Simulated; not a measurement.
Input and command of a calculation (plane waves; scalar-relativistic PAW potentials unless the input names others):

```yaml
crystal:
  lattice:
    - [3.2540235322, 0.0, 0.0]
    - [-1.6270117661, 2.8180670434, 0.0]
    - [0.0, 0.0, 10.2037449047]
  atoms:
    - { symbol: Sc, position: [0.0, 0.0, 0.0] }
    - { symbol: Sc, position: [0.3333333333, 0.6666666667, 0.25] }
    - { symbol: Sc, position: [0.0, 0.0, 0.5] }
    - { symbol: Sc, position: [0.6666666667, 0.3333333333, 0.75] }
basis:
  ecutwfc: 420
kpoints:
  mp_grid: { grid: [1, 1, 1] }
hamiltonian:
  xc: pbe
  dispersion: d3bj
scf:
  occupations: { method: gaussian, width: 0.1 }
  max_iter: 75
output:
  forces: true
  eigenvalues: true
  stress: true
relax:
  adjacent_minimum: "off"
  f_tol: 0.01
  max_steps: 60
  cell: { stress_tol: 0.1 }
```

```bash
dft run input.yaml --threads 1 --pin off --max-ram 2560MiB --backend cpu --events-out ev --progress --plain --runs-dir out
```

Abridged log:
```
Basis set: ecut = 420 eV, 1847 PW (Γ), exchange–correlation on 48×48×144 points (8 copies of the dense FFT grid, shifted against one another)
Bands: 27, of which v1, the nominal top of the filled ones, is band 22 counted from 1 (21 counted from 0)
Symmetry: 24 space group operations
k-points: 1
SCF iter   1: F=—  HF=-8551.532749 eV  |F-HF|=—  |Δ(HF+E_count)|=         —  Δρ=6.01e-2  dr2=1.24e0  ethr=1.77e-3  ⟨swp⟩=3.0  Hψ=96  notcnv=0
SCF iter   2: F=—  HF=-8551.298163 eV  |F-HF|=—  |Δ(HF+E_count)|=   2.35e-1  Δρ=3.22e-2  dr2=4.09e-1  ethr=1.77e-3  ⟨swp⟩=2.0  Hψ=40  notcnv=0
SCF iter   3: F=—  HF=-8551.259427 eV  |F-HF|=—  |Δ(HF+E_count)|=   3.87e-2  Δρ=4.77e-3  dr2=2.62e-2  ethr=9.29e-4  ⟨swp⟩=2.0  Hψ=54  notcnv=0
SCF iter   4: F=—  HF=-8551.259124 eV  |F-HF|=—  |Δ(HF+E_count)|=   3.03e-4  Δρ=2.30e-3  dr2=3.58e-3  ethr=5.95e-5  ⟨swp⟩=1.0  Hψ=27  notcnv=0
SCF iter   5: F=—  HF=-8551.259223 eV  |F-HF|=—  |Δ(HF+E_count)|=   9.89e-5  Δρ=3.82e-4  dr2=1.68e-4  ethr=8.13e-6  ⟨swp⟩=2.0  Hψ=51  notcnv=0
SCF iter   6: F=—  HF=-8552.080498 eV  |F-HF|=—  |Δ(HF+E_count)|=   8.21e-1  Δρ=3.35e-2  dr2=1.15e0  ethr=3.82e-7  ⟨swp⟩=6.0  Hψ=77  notcnv=0
SCF iter   7: F=—  HF=-8552.077013 eV  |F-HF|=—  |Δ(HF+E_count)|=   3.48e-3  Δρ=3.32e-2  dr2=1.14e0  ethr=3.82e-7  ⟨swp⟩=2.0  Hψ=31  notcnv=0
SCF iter   8: F=—  HF=-8552.082406 eV  |F-HF|=—  |Δ(HF+E_count)|=   5.39e-3  Δρ=3.36e-2  dr2=1.16e0  ethr=3.82e-7  ⟨swp⟩=3.0  Hψ=47  notcnv=0
   ...
SCF iter   1: F=—  HF=-8557.392695 eV  |F-HF|=—  |Δ(HF+E_count)|=         —  Δρ=4.30e-5  dr2=2.37e-7  ethr=2.52e-8  ⟨swp⟩=3.0  Hψ=182  notcnv=0
SCF iter   2: F=—  HF=-8557.392614 eV  |F-HF|=—  |Δ(HF+E_count)|=   8.12e-5  Δρ=2.11e-5  dr2=5.47e-8  ethr=5.38e-10  ⟨swp⟩=3.0  Hψ=55  notcnv=0
SCF iter   3: F=—  HF=-8557.392614 eV  |F-HF|=—  |Δ(HF+E_count)|=   3.86e-7  Δρ=1.40e-6  dr2=6.06e-10  ethr=1.24e-10  ⟨swp⟩=3.0  Hψ=55  notcnv=0
SCF iter   4: F=-8557.392614 eV  HF=-8557.392614 eV  |F-HF|=9.09e-12  |Δ(HF+E_count)|=   1.21e-9  Δρ=2.37e-7  dr2=3.28e-11  ethr=1.38e-12  ⟨swp⟩=2.0  Hψ=51  notcnv=0
SCF iter   5: F=-8557.392614 eV  HF=-8557.392614 eV  |F-HF|=0.00e0  |Δ(HF+E_count)|=  2.91e-11  Δρ=5.18e-8  dr2=1.44e-12  ethr=1.00e-12  ⟨swp⟩=1.0  Hψ=32  notcnv=0
SCF iter   6: F=-8557.392614 eV  HF=-8557.392614 eV  |F-HF|=1.82e-12  |Δ(HF+E_count)|=  1.82e-12  Δρ=2.16e-8  dr2=1.95e-12  ethr=1.00e-12  ⟨swp⟩=1.0  Hψ=32  notcnv=0
SCF iter   7: F=-8557.392614 eV  HF=-8557.392614 eV  |F-HF|=1.82e-12  |Δ(HF+E_count)|=    0.00e0  Δρ=6.52e-9  dr2=1.19e-13  ethr=1.00e-12  ⟨swp⟩=1.0  Hψ=32  notcnv=0
SCF iter   8: F=-8557.392614 eV  HF=-8557.392614 eV  |F-HF|=1.82e-12  |Δ(HF+E_count)|=    0.00e0  Δρ=1.27e-9  dr2=2.07e-15  ethr=1.00e-12  ⟨swp⟩=1.0  Hψ=68  notcnv=0
SCF 12 converged in 8 iterations: F = -8557.392614 eV  dr2 = 2.07e-15
SCF converged after 8 iterations
Free energy (F): -8557.392614 eV
Harris-Foulkes:  -8557.392614 eV  (|F-HF|=1.82e-12)
Internal energy: -8557.276619 eV  (E = F + TS)
E sigma→0 (E₀):  -8557.334617 eV
Entropy (-TS):   -0.115995 eV (-28.999 meV/atom)
Fermi energy:    7.012926 eV
  E_disp       = -1.356067  (pairwise vdW)
--- Forces (eV/Å), atoms counted from 1 ---
  atom   1  Sc     0.00000000     0.00000000     0.00000000
  atom   2  Sc     0.00000000     0.00000000     0.00000000
  atom   3  Sc     0.00000000     0.00000000     0.00000000
  atom   4  Sc     0.00000000     0.00000000     0.00000000
--- Stress (GPa, compression-positive) ---
       -0.013954       0.000000       0.000000
        0.000000      -0.013954       0.000000
        0.000000       0.000000      -0.069484
  P = ⅓ Tr σ = -0.0325 GPa (-0.325 kbar)
--- Relaxed structure (10 steps of the walk, 10 accepted, 2 SCFs on fresh bases) ---
  F+E_penalty+E_count = -8557.39261427 eV   max|allowed force component| = 1.824e-27 eV/Å   (the final SCF, on the basis selected at the relaxed cell)
  cell:  # Å, volume = 113.1734 Å³
    - [3.10057754, 0.0, 0.0]
    - [-1.55028877, 2.68517891, 0.0]
    - [0.0, 0.0, 13.59341825]
  atoms:
    - { symbol: Sc, position: [0.0, 0.0, 0.0] }
    - { symbol: Sc, position: [0.33333333, 0.66666666, 0.24999999] }
    - { symbol: Sc, position: [0.0, 0.0, 0.49999999] }
    - { symbol: Sc, position: [0.66666666, 0.33333333, 0.74999999] }
```

**Question.** What is wrong with this input?

**Answer.** The fault is one k-point for a small cell (kpoints.mp_grid.grid: [12, 12, 4] → [1, 1, 1], the first being the value of the sound run). Setting it back cures it. The run converged all the same, with an energy at zero smearing 3.1 eV/atom below the reference's, a relaxed volume of 28.29 Å³/atom, pressure -0.03 GPa, largest force 0.000 eV/Å, no gap on the mesh, so convergence alone doesn't show that an input is right. A reference run from the same start on usual settings converged, and the end of its own relaxation has a relaxed volume of 23.40 Å³/atom, pressure -0.03 GPa, largest force 0.000 eV/Å, no gap on the mesh.

Time: 2.6 s on 1 thread of AMD EPYC 9R45 96-Core Processor (Zen 5), with other jobs on the host, peak memory 0.37 GiB.